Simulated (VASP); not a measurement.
# AgO (F-43m) in VASP: a series of runs

The runs below take AgO through optical spectrum, electric field gradients, with RPBE.

Everything below comes from runs of VASP 6.6.1. Logs are shortened: lines on timing, memory, paths and dates and some standing lists are left out, and cuts for length are marked.

## (1) Starting point

It takes space group F-43m (No. 216, cubic). Conventional cell: a = 4.816 Å, b = 4.816 Å, c = 4.816 Å, α = 90.00°, β = 90.00°, γ = 90.00°. Ag (site symmetry -43m) has 4 O at 2.09 Å as nearest neighbours. O (site symmetry -43m) is surrounded by 4 Ag at 2.09 Å.

## (2) Optical spectrum, RPBE, spin-orbit coupling, no magnetisation (volume scaled by 0.8)

INCAR

```
  ALGO = Normal
  CSHIFT = 0.05
  EDIFF = 0.001
  ENCUT = 520
  GGA = RP
  GGA_COMPAT = False
  ISIF = 2
  ISMEAR = -5
  LASPH = True
  LCHARG = False
  LMAXMIX = 4
  LOPTICS = True
  LORBIT = 11
  LREAL = False
  LSORBIT = True
  LWAVE = False
  MAGMOM = 0 0 0 0 0 0
  NBANDS = 41
  NEDOS = 1000
  NELM = 60
  PREC = Accurate
  SIGMA = 0.5
```

KPOINTS

```
k-points
0
Gamma
  7 7 7
```

POSCAR

```
AgO
1.0
    0.0000000000      2.2353891823      2.2353891823
    2.2353891823      0.0000000000      2.2353891823
    2.2353891823      2.2353891823      0.0000000000
Ag O
1 1
Direct
    0.0000000000      0.0000000000      0.0000000000
    0.7500000000      0.7500000000      0.7500000000
```

Potentials or basis: VASP PAW PBE potentials, release 54 (Ag, O).

On the command line:

```bash
> cat potpaw_PBE.54/Ag/POTCAR potpaw_PBE.54/O/POTCAR > POTCAR
> mpirun -np 1 vasp_ncl > vasp.out
```

OUTCAR:

```text
EDIFF = 0.001
   ENCUT = 520
   GGA = RP
   ISIF = 2
   ISMEAR = -5
   LASPH = True
   LORBIT = 11
   LREAL = False
   LSORBIT = True
   NELM = 60
   PREC = Accurate

 ion  position               nearest neighbor table
   1  0.000  0.000  0.000-   2 1.94   2 1.94   2 1.94   2 1.94
   2  0.750  0.750  0.750-   1 1.94   1 1.94   1 1.94   1 1.94

  LATTYP: Found a face centered cubic cell.
 ALAT       =     4.4707783646

  Lattice vectors:

 A1 = (   0.0000000000,   2.2353891823,   2.2353891823)
 A2 = (   2.2353891823,   0.0000000000,   2.2353891823)
 A3 = (   2.2353891823,   2.2353891823,   0.0000000000)

Analysis of symmetry for initial positions (statically):
=====================================================================
 Subroutine PRICEL returns:
 Original cell was already a primitive cell.

 Routine SETGRP: Setting up the symmetry group for a
 face centered cubic supercell.

 Subroutine GETGRP returns: Found 24 space group operations
 (whereof 24 operations were pure point group operations)
 out of a pool of 48 trial point group operations.

The static configuration has the point symmetry T_d .

Analysis of symmetry for dynamics (positions and initial velocities):
=====================================================================
 Subroutine PRICEL returns:
 Original cell was already a primitive cell.

 Routine SETGRP: Setting up the symmetry group for a
 face centered cubic supercell.

 Subroutine GETGRP returns: Found 24 space group operations
 (whereof 24 operations were pure point group operations)
 out of a pool of 48 trial point group operations.

The dynamic configuration has the point symmetry T_d .

Analysis of structural, dynamic, and magnetic symmetry:
=====================================================================
 Subroutine PRICEL returns:
 Original cell was already a primitive cell.

 Routine SETGRP: Setting up the symmetry group for a
 face centered cubic supercell.

 Subroutine GETGRP returns: Found 24 space group operations
 (whereof 24 operations were pure point group operations)
 out of a pool of 48 trial point group operations.

The overall configuration has the point symmetry T_d .

 Subroutine INISYM returns: Found 24 space group operations
 (whereof 24 operations are pure point group operations),
[... 936 lines left out ...]
  in kB      861.0442116    861.0442116    861.0442116      0.0000000      0.0000000      0.0000000
  external PRESSURE =     861.0442116 kB  Pullay stress =       0.0000000 kB

 VOLUME and BASIS-vectors are now :
 -----------------------------------------------------------------------------
  energy-cutoff  :      520.00
  volume of cell :       22.34
      direct lattice vectors                 reciprocal lattice vectors
     0.000000000  2.235389182  2.235389182    -0.223674698  0.223674698  0.223674698
     2.235389182  0.000000000  2.235389182     0.223674698 -0.223674698  0.223674698
     2.235389182  2.235389182  0.000000000     0.223674698  0.223674698 -0.223674698

 POSITION                                       TOTAL-FORCE (eV/Angst)
 -----------------------------------------------------------------------------------
      0.00000      0.00000      0.00000        -0.000000     -0.000000     -0.000000
      3.35308      3.35308      3.35308         0.000000      0.000000      0.000000
 -----------------------------------------------------------------------------------
    total drift:                               -0.000005     -0.000005     -0.000005

  FREE ENERGIE OF THE ION-ELECTRON SYSTEM (eV)
  ---------------------------------------------------
  free  energy   TOTEN  =        -4.5047105786 eV

  energy  without entropy=       -4.5047105786  energy(sigma->0) =       -4.50471058

 Spin-Orbit-Coupling matrix elements

 Ion:    1  E_soc:     -0.0879957
 l=   1
     0.0000000    -0.0030275    -0.0030275
    -0.0030275     0.0000000    -0.0030275
    -0.0030275    -0.0030275     0.0000000
 l=   2
     0.0000000    -0.0036375     0.0000000    -0.0036375    -0.0080010
    -0.0036375     0.0000000    -0.0060007    -0.0036375    -0.0020002
     0.0000000    -0.0060007     0.0000000    -0.0060007     0.0000000
    -0.0036375    -0.0036375    -0.0060007     0.0000000    -0.0020002
    -0.0080010    -0.0020002     0.0000000    -0.0020002     0.0000000
 l=   3
     0.0000000     0.0000000     0.0000000     0.0000000     0.0000000     0.0000000     0.0000000
     0.0000000     0.0000000     0.0000000     0.0000000     0.0000000     0.0000000     0.0000000
     0.0000000     0.0000000     0.0000000     0.0000000     0.0000000     0.0000000     0.0000000
     0.0000000     0.0000000     0.0000000     0.0000000     0.0000000     0.0000000     0.0000000
     0.0000000     0.0000000     0.0000000     0.0000000     0.0000000     0.0000000     0.0000000
     0.0000000     0.0000000     0.0000000     0.0000000     0.0000000     0.0000000     0.0000000
     0.0000000     0.0000000     0.0000000     0.0000000     0.0000000     0.0000000     0.0000000

 Ion:    2  E_soc:      0.0009788
 l=   1
     0.0000000     0.0001631     0.0001631
     0.0001631     0.0000000     0.0001631
     0.0001631     0.0001631     0.0000000
 l=   2
     0.0000000     0.0000000     0.0000000     0.0000000     0.0000000
     0.0000000     0.0000000     0.0000000     0.0000000     0.0000000
     0.0000000     0.0000000     0.0000000     0.0000000     0.0000000
     0.0000000     0.0000000     0.0000000     0.0000000     0.0000000
     0.0000000     0.0000000     0.0000000     0.0000000     0.0000000
 l=   3
     0.0000000     0.0000000     0.0000000     0.0000000     0.0000000     0.0000000     0.0000000
     0.0000000     0.0000000     0.0000000     0.0000000     0.0000000     0.0000000     0.0000000
     0.0000000     0.0000000     0.0000000     0.0000000     0.0000000     0.0000000     0.0000000
     0.0000000     0.0000000     0.0000000     0.0000000     0.0000000     0.0000000     0.0000000
     0.0000000     0.0000000     0.0000000     0.0000000     0.0000000     0.0000000     0.0000000
     0.0000000     0.0000000     0.0000000     0.0000000     0.0000000     0.0000000     0.0000000
     0.0000000     0.0000000     0.0000000     0.0000000     0.0000000     0.0000000     0.0000000

 total charge

# of ion       s       p       d       tot
------------------------------------------
    1        0.445   0.635   9.222  10.303
    2        1.589   3.488   0.000   5.076
--------------------------------------------------
tot          2.034   4.123   9.222  15.379

 magnetization (x)

# of ion       s       p       d       tot
------------------------------------------
    1       -0.000   0.000   0.000   0.000
    2        0.000   0.000   0.000   0.000
--------------------------------------------------
tot          0.000   0.000   0.000   0.000

 magnetization (y)

# of ion       s       p       d       tot
------------------------------------------
    1        0.000   0.000   0.000   0.000
    2        0.000  -0.000   0.000  -0.000
--------------------------------------------------
tot          0.000  -0.000   0.000  -0.000

 magnetization (z)

# of ion       s       p       d       tot
------------------------------------------
    1        0.000  -0.000   0.000   0.000
    2        0.000   0.000   0.000   0.000
--------------------------------------------------
tot          0.000   0.000   0.000   0.000
```

Wall time 28 s (1 thread of AMD EPYC 9R45 (Zen 5), shared host); peak memory 0.18 GiB.

The run converged, but some of its settings lie outside the range that counts as converged (typed here: EDIFF = 0.001; ISMEAR = -5; SIGMA = 0.5; NBANDS = 41), so its numbers aren't taken as properties of the crystal.

What came out:

```yaml
Free_energy: -4.5047 eV
Pressure: 86.1 GPa
Valence_electrons_inside_the_program's_atomic_spheres: Ag 10.30; O 5.08
```

Caveat: the PAW data sets were made with another functional, which shifts forces and pressure a little.

## (3) Electric field gradients, RPBE

INCAR

```
SYSTEM = AgO
PREC     = Accurate       ! precision mode
ENCUT    = 900            ! plane-wave cutoff, eV
EDIFF    = 1E-8           ! SCF threshold, eV
ISMEAR   = -1             ! smearing method
SIGMA    = 0.05           ! smearing width, eV
LREAL    = .FALSE.        ! projectors in reciprocal space
LASPH    = .TRUE.         ! aspherical terms in the spheres
NELM     = 100            ! most SCF steps
ALGO     = Fast           ! electronic algorithm
ISIF     = 2              ! what is computed and relaxed
LWAVE    = .FALSE.        ! write WAVECAR
LCHARG   = .FALSE.        ! write CHGCAR
GGA      = RP             ! functional
LEFG     = .TRUE.
```

KPOINTS

```
Automatic mesh
0
G
  10 10 10
  0 0 0
```

POSCAR

```
AgO
1.0
    0.0000000000      2.4080000000      2.4080000000
    2.4080000000      0.0000000000      2.4080000000
    2.4080000000      2.4080000000      0.0000000000
Ag O
1 1
Cartesian
    0.0000000000      0.0000000000      0.0000000000
    3.6120000000      3.6120000000      3.6120000000
```

Potentials or basis: VASP PAW PBE potentials, release 64 (Ag, O_h).

On the command line:

```bash
> cat potpaw_PBE.64/Ag/POTCAR potpaw_PBE.64/O_h/POTCAR > POTCAR
> mpirun -np 1 vasp_std > vasp.out
```

OUTCAR:

```text
SYSTEM = AgO
   PREC = Accurate
   ENCUT = 900
   EDIFF = 1E-8
   ISMEAR = -1
   LREAL = .FALSE.
   LASPH = .TRUE.
   NELM = 100
   ISIF = 2
   GGA = RP

 ion  position               nearest neighbor table
   1  0.000  0.000  0.000-   2 2.09   2 2.09   2 2.09   2 2.09
   2  0.750  0.750  0.750-   1 2.09   1 2.09   1 2.09   1 2.09

  LATTYP: Found a face centered cubic cell.
 ALAT       =     4.8160000000

  Lattice vectors:

 A1 = (   0.0000000000,   2.4080000000,   2.4080000000)
 A2 = (   2.4080000000,   0.0000000000,   2.4080000000)
 A3 = (   2.4080000000,   2.4080000000,   0.0000000000)

Analysis of symmetry for initial positions (statically):
=====================================================================
 Subroutine PRICEL returns:
 Original cell was already a primitive cell.

 Routine SETGRP: Setting up the symmetry group for a
 face centered cubic supercell.

 Subroutine GETGRP returns: Found 24 space group operations
[... 549 lines left out ...]
  volume of cell :       27.93
      direct lattice vectors                 reciprocal lattice vectors
     0.000000000  2.408000000  2.408000000    -0.207641196  0.207641196  0.207641196
     2.408000000  0.000000000  2.408000000     0.207641196 -0.207641196  0.207641196
     2.408000000  2.408000000  0.000000000     0.207641196  0.207641196 -0.207641196

 POSITION                                       TOTAL-FORCE (eV/Angst)
 -----------------------------------------------------------------------------------
      0.00000      0.00000      0.00000        -0.000000      0.000000      0.000000
      3.61200      3.61200      3.61200         0.000000     -0.000000     -0.000000
 -----------------------------------------------------------------------------------
    total drift:                                0.000000      0.000000      0.000000

  FREE ENERGIE OF THE ION-ELECTRON SYSTEM (eV)
  ---------------------------------------------------
  free  energy   TOTEN  =        -6.1708519855 eV

  energy  without entropy=       -6.1515580698  energy(sigma->0) =       -6.16120503

 Electric field gradients (V/A^2)
---------------------------------------------------------------------
 ion       V_xx      V_yy      V_zz      V_xy      V_xz      V_yz
---------------------------------------------------------------------
   1       0.000    -0.000    -0.000    -0.000    -0.000    -0.000
   2      -0.000     0.000     0.000    -0.003    -0.003    -0.003
---------------------------------------------------------------------

 Electric field gradients after diagonalization (V/A^2)
 (convention: |V_zz| > |V_xx| > |V_yy|)
----------------------------------------------------------------------
 ion       V_xx      V_yy      V_zz     asymmetry (V_yy - V_xx)/ V_zz
----------------------------------------------------------------------
   1       0.000     0.000    -0.000       0.000
   2       0.003     0.003    -0.005       0.000
----------------------------------------------------------------------

           NMR quadrupolar parameters

 Cq : quadrupolar parameter    Cq=e*Q*V_zz/h
 eta: asymmetry parameters     (V_yy - V_xx)/ V_zz
 Q  : nuclear electric quadrupole moment in mb (millibarn)
----------------------------------------------------------------------
 ion       Cq(MHz)       eta       Q (mb)
----------------------------------------------------------------------
   1      -0.000       0.000       1.000
   2      -0.000       0.000       1.000
----------------------------------------------------------------------
```

OSZICAR:

```text
N       E                     dE             d eps       ncg     rms          rms(c)
DAV:   1     0.147616917010E+03    0.14762E+03   -0.12155E+04  1128   0.205E+03
DAV:   2     0.471768405917E+01   -0.14290E+03   -0.13305E+03  1308   0.368E+02
DAV:   3    -0.808007480783E+01   -0.12798E+02   -0.12406E+02  1268   0.111E+02
DAV:   4    -0.823489721918E+01   -0.15482E+00   -0.15467E+00  1240   0.141E+01
DAV:   5    -0.823590389254E+01   -0.10067E-02   -0.10067E-02  1288   0.109E+00    0.153E+01
RMM:   6    -0.651913130876E+01    0.17168E+01   -0.73919E+00  1136   0.234E+01    0.147E+01
RMM:   7    -0.618553450490E+01    0.33360E+00   -0.74806E-01  1130   0.911E+00    0.691E+00
RMM:   8    -0.617336455906E+01    0.12170E-01   -0.93093E-02  1151   0.364E+00    0.159E+00
RMM:   9    -0.617061165936E+01    0.27529E-02   -0.10020E-02  1252   0.912E-01    0.188E-01
RMM:  10    -0.617085830184E+01   -0.24664E-03   -0.59716E-03  1298   0.557E-01    0.948E-02
RMM:  11    -0.617088177640E+01   -0.23475E-04   -0.65787E-04  1221   0.261E-01    0.793E-02
RMM:  12    -0.617084965407E+01    0.32122E-04   -0.12588E-04  1282   0.984E-02    0.137E-02
RMM:  13    -0.617085415203E+01   -0.44980E-05   -0.47022E-05  1304   0.502E-02    0.119E-02
RMM:  14    -0.617085179185E+01    0.23602E-05   -0.52295E-06  1277   0.245E-02    0.287E-03
RMM:  15    -0.617085189154E+01   -0.99689E-07   -0.94337E-07  1297   0.703E-03    0.851E-04
RMM:  16    -0.617085194242E+01   -0.50875E-07   -0.16943E-07  1188   0.296E-03    0.784E-04
RMM:  17    -0.617085198833E+01   -0.45911E-07   -0.54302E-08   987   0.169E-03    0.154E-04
RMM:  18    -0.617085198549E+01    0.28360E-08   -0.98013E-09   799   0.692E-04
   1 F= -.61708520E+01 E0= -.61612050E+01  d E =-.192939E-01
```

It took 42 s on 1 thread of Intel Xeon Platinum 8559C (Emerald Rapids), shared host; peak memory 0.23 GiB.

What came out:

```
Free energy            : -6.1709 eV
Pressure               : 22.2 GPa
Band gap on the k mesh : none (metal or under the smearing width)
```

Levels at points of the mesh, in eV from the Fermi level:
```tsv
k point	band 5	band 6	band 7	band 8	band 9	band 10	band 11	band 12
(0.00, 0.00, 0.00)	-3.29	-3.29	0.41	0.90	0.90	0.90	14.33	14.33
(0.50, 0.00, 0.00)	-3.09	-3.09	-2.86	-0.05	-0.05	5.71	7.14	14.21
(0.50, 0.50, 0.00)	-3.45	-2.93	-1.88	-1.44	-1.44	6.23	9.32	11.90
```

Electric field gradients, principal values (V/Å²):
```tsv
atom	Vxx	Vyy	Vzz
1 Ag	0.000	0.000	0.000
2 O	0.003	0.003	-0.005
```

Caveat: the cutoff is under 1.25 times the usual one of these potentials, so pressure, stress and relaxed cells hold a basis-set (Pulay) error; so large a pressure means that the cell lies far from this level's equilibrium, or that cutoff or potentials fall short; the potentials were made for another functional, which shifts forces and pressure; an odd number of electrons without spin polarisation forces a metal; a magnetic or distorted state may lie lower.
